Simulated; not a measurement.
Calculated gradients around a point defect for SiO2 with Sc replacing Si

Defect: Sc replacing Si, cell charge -1, 36 atoms; a supercell of SiO2 (quartz type, P3_221) built from a measured structure from the Crystallography Open Database (COD), with the ions relaxed around the defect (PBE).

```
Sc Si O
1.0
    -7.37454    4.25769    5.40840
     7.37454   -4.25769    5.40840
     2.45818    4.25769   -5.40840
Sc Si O
1 11 24
Direct
  0.32855 0.54580 0.21268
  0.81485 0.04847 0.20734
  0.85068 0.57956 0.75332
  0.34084 0.08017 0.74480
  0.40775 0.18870 0.25137
  0.91672 0.67694 0.24797
  0.87263 0.13304 0.68985
  0.38097 0.66081 0.72701
  0.25831 0.27243 0.53472
  0.77327 0.75606 0.53524
  0.77307 0.26862 0.03018
  0.28406 0.79200 0.06382
  0.54586 0.55663 0.33303
  0.01614 0.08846 0.32232
  0.04189 0.60475 0.86660
  0.53467 0.11214 0.85109
  0.24998 0.55522 0.41761
  0.75436 0.05012 0.38347
  0.80543 0.60182 0.94907
  0.30492 0.10726 0.94961
  0.33987 0.49074 0.74404
  0.81339 0.95598 0.69287
  0.86651 0.49414 0.23001
  0.34533 0.00423 0.23430
  0.32304 0.27054 0.36067
  0.84286 0.76532 0.36947
  0.81185 0.23737 0.82799
  0.32403 0.77055 0.86228
  0.65084 0.35707 0.45390
  0.15605 0.85468 0.44793
  0.10341 0.28668 0.84922
  0.62231 0.82848 0.90123
  0.90922 0.75874 0.75723
  0.36907 0.24085 0.71997
  0.40409 0.77826 0.26293
  0.86318 0.22735 0.21490
```

Atoms are numbered from 1 in the order listed; like atoms form one site, named after its first atom.

The defect sits at fractional position (0.3286, 0.5458, 0.2127).

Method: Kohn–Sham DFT, PBE, plane waves and PAW, scalar-relativistic, 420 eV cutoff, Γ-centred 3×3×4 k-points, Fermi–Dirac smearing 0.01 eV, cell charge -1.

Conventions: |V_zz| ≥ |V_yy| ≥ |V_xx|, η = (V_xx − V_yy)/V_zz, C_Q = eQV_zz/h.

Moments used: Q(45Sc) = -220.0 mb; Q(17O) = -25.58 mb. A dash for C_Q marks nuclei without such a moment.

The last gradient column comes from a run on the pure host: its own cell of 9 atoms at the same lattice, PBE, 6×6×5 k-points, ions relaxed with PBE. Small differences can come from the two k-meshes.

Problem. What gradients do the nuclei at and around the defect feel?

Solution. The run is not spin-polarised.

```json
{"site": "Sc", "atoms alike": "1", "distance (Å)": "0.00", "V_zz (10²¹ V/m²)": "-2.74", "η": "0.93", "C_Q (MHz)": "14.6", "V_zz (η) in the pure host": "Si 0.67 (0.59)"}
{"site": "O31", "atoms alike": "1", "distance (Å)": "1.92", "V_zz (10²¹ V/m²)": "4.52", "η": "0.24", "C_Q (MHz)": "-2.79", "V_zz (η) in the pure host": "9.35 (0.25)"}
{"site": "O17", "atoms alike": "1", "distance (Å)": "1.94", "V_zz (10²¹ V/m²)": "4.86", "η": "0.27", "C_Q (MHz)": "-3.00", "V_zz (η) in the pure host": "9.35 (0.25)"}
{"site": "O13", "atoms alike": "1", "distance (Å)": "1.94", "V_zz (10²¹ V/m²)": "4.30", "η": "0.20", "C_Q (MHz)": "-2.66", "V_zz (η) in the pure host": "9.35 (0.25)"}
{"site": "O35", "atoms alike": "1", "distance (Å)": "1.95", "V_zz (10²¹ V/m²)": "4.76", "η": "0.32", "C_Q (MHz)": "-2.94", "V_zz (η) in the pure host": "9.35 (0.25)"}
{"site": "Si10", "atoms alike": "1", "distance (Å)": "3.12", "V_zz (10²¹ V/m²)": "-2.38", "η": "0.51", "C_Q (MHz)": "–", "V_zz (η) in the pure host": "0.67 (0.59)"}
{"site": "Si8", "atoms alike": "1", "distance (Å)": "3.19", "V_zz (10²¹ V/m²)": "-2.77", "η": "0.33", "C_Q (MHz)": "–", "V_zz (η) in the pure host": "0.67 (0.59)"}
{"site": "Si7", "atoms alike": "1", "distance (Å)": "3.20", "V_zz (10²¹ V/m²)": "-2.15", "η": "0.41", "C_Q (MHz)": "–", "V_zz (η) in the pure host": "0.67 (0.59)"}
{"site": "Si12", "atoms alike": "1", "distance (Å)": "3.20", "V_zz (10²¹ V/m²)": "-2.86", "η": "0.24", "C_Q (MHz)": "–", "V_zz (η) in the pure host": "0.67 (0.59)"}
{"site": "Si6", "atoms alike": "1", "distance (Å)": "4.93", "V_zz (10²¹ V/m²)": "-0.80", "η": "0.61", "C_Q (MHz)": "–", "V_zz (η) in the pure host": "0.67 (0.59)"}
{"site": "O19", "atoms alike": "1", "distance (Å)": "5.21", "V_zz (10²¹ V/m²)": "8.92", "η": "0.31", "C_Q (MHz)": "-5.51", "V_zz (η) in the pure host": "9.35 (0.25)"}
```

The nearest sites are listed, then the nearest (where missing) and the farthest of each element: 11 of 36 sites, with |V_zz| up to 9.91 on the others.

Against the pure host, among the host's own atoms, the gradient tensor moves most on O13 at 1.94 Å, by 7.31 along its most changed direction (V_zz from 9.35 to 4.30); on O19, the farthest listed (5.21 Å), it moves by 0.58. On Si10, Si8, Si7, Si12 and Si6 the largest value lies along another axis than in the host, so the two V_zz can't be compared directly.

The impurity has 4 O at 1.92–1.95 Å.

The defect repeats with the cell of 36 atoms, so it feels its images. Si6 and O19 lie about as near to a second image as to the first, so V_zz and η there (zeros too) aren't those beside a lone defect. The shape of the repeated cell lowers the symmetry of the defect's site from 2 to 1, so η and the spread among like neighbours partly reflect the cell. A uniform background compensates the cell's charge. Where η is near 1 the sign of V_zz means little.

Cost: of two timed runs behind this (inputs of 9 to 36 atoms), the shorter needed 52 s of wall time and the longer 16 min, on one thread of Arm Neoverse V2. Launch command: `dft run input.yaml --threads 1 --pin off --max-ram 3072MiB --backend cpu --events-out ev --progress --plain --runs-dir out`. The machines were shared, and the program was a development build.
